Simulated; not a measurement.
# Coordination and energy in low-dimensional Al

Computed with DFT PBE, scalar-relativistic, plane waves, PAW.

Cutoff 420 eV, Γ-centred meshes of like density (1×1×8 for the 16-atom cell), Gaussian smearing of 0.05 eV, energies at zero smearing and 0 K, each start's symmetry kept, no spin polarisation.

Bulk Al (Fm-3m) has 12 nearest neighbours at 2.86 Å and a cohesive energy of 3.43 eV against the spin-polarised free atom. These structures stand in vacuum and were relaxed; neighbours count within 1.1 bulk bonds.

```tsv
start	atoms × neighbours	mean bond (Å)	energy over bulk (eV/atom)
[111] wire, 16 host atoms a period	3×5, 6×6, 2×7, 3×8, 1×9, 1×12	2.77	0.61
[111] wire, 18 host atoms a period	6×5, 2×6, 2×7, 4×8, 2×9, 2×11	2.79	0.61
```

Task: Compare two estimates without free parameters: bonds of fixed strength, and a band energy that grows as the square root of coordination.

Result: With fixed bonds an atom with z neighbours loses E_coh(1 − z/12); in the second-moment picture the band narrows as √z and it loses E_coh(1 − √(z/12)). Averaged over the atoms, in eV:
```csv
start,fixed bonds,square root,computed
"[111] wire, 16 host atoms a period",1.46,0.85,0.61
"[111] wire, 18 host atoms a period",1.40,0.81,0.61
```

The rms misses are 0.82 and 0.23 eV. Fixed bonds overshoot every row: the bonds that remain grow stronger when neighbours are missing, which the square root captures in part, and the bonds shorten by up to 3 %. Even the square root lies above every computed value, since it holds bond lengths fixed and knows nothing of shells, hybridisation or moments.

Gaps under about 0.2 eV rest on few k points and may close between them. Each run keeps its start's symmetry and one magnetic start, so lower states can exist.

Cost: 2 runs of about 45 core-minutes in all, on Arm Neoverse V1 (shared hosts).